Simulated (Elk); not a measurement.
# CeS: Kohn–Sham core eigenvalues

```
CELL_PARAMETERS angstrom
0.00000 2.88300 2.88300
2.88300 0.00000 2.88300
2.88300 2.88300 0.00000
ATOMIC_POSITIONS crystal
Ce 0.00000 0.00000 0.00000
S 0.50000 0.50000 0.50000
```

Atoms are numbered in the order listed.

The conventional cell has a = 5.766 Å, b = 5.766 Å, c = 5.766 Å, α = 90.00°, β = 90.00°, γ = 90.00°. Around Ce (atom 1) lie 6 S at 2.88 Å. Around S (atom 2) lie 6 Ce at 2.88 Å.

The geometry is COD entry 1525425, unchecked; take it as a test cell.

Where the f shell is localised, expect the real compound to differ from this run without U.

Runs of this kind can end on a higher state of the open shell or of the magnetic order, so this needn't be the ground state of the method.

Theory: Elk 11.2.3 with local patches, DFT, PBE, all-electron APW+lo, Dirac cores, scalar-relativistic bands.

The runs use a Γ-centred 9×9×9 k mesh, Fermi–Dirac smearing of 0.0544 eV, R·Kmax = 8 on the mean sphere radius, lmax = 10, spin-polarised from start moments Ce1 up, ending with a cell moment of 0.75 μB; local orbitals for empty d or f shells were added to the species files; no run of a second program bears this one out, and levels, gaps and moments can depend on Elk's basis and start.

Levels are Kohn–Sham eigenvalues in eV below the Fermi level. Cores are solved by the Dirac equation on point nuclei, without Breit or QED terms; the bands are scalar-relativistic. These are initial-state values: measured binding energies are usually larger (except deep s levels of the heaviest atoms), while splittings and shifts carry over better.

Ce1 (sphere radius 2.80 bohr, 55.72 e inside): 1s 40230.4, 2s 6433.8, 2p1/2 6073.8, 2p3/2 5627.2, 3s 1380.80, 3p1/2 1228.43, 3p3/2 1140.66, 3d3/2 874.40, 3d5/2 855.56, 4s 274.66, 4p1/2 218.08, 4p3/2 199.23, 4d3/2 106.36, 4d5/2 103.06
S2 (sphere radius 2.20 bohr, 14.61 e inside): 1s 2400.3, 2s 206.46, 2p1/2 152.08, 2p3/2 150.82

Problem. What are the spin–orbit splittings of the core shells of S2?

Solution. 2p 1.3 eV.

Run time: the Elk run behind this (2 atoms in its input) took 2.4 min (wall time) on one thread of Arm Neoverse V2. Launch command: `OMP_NUM_THREADS=1 elk`. The host was shared with other jobs.
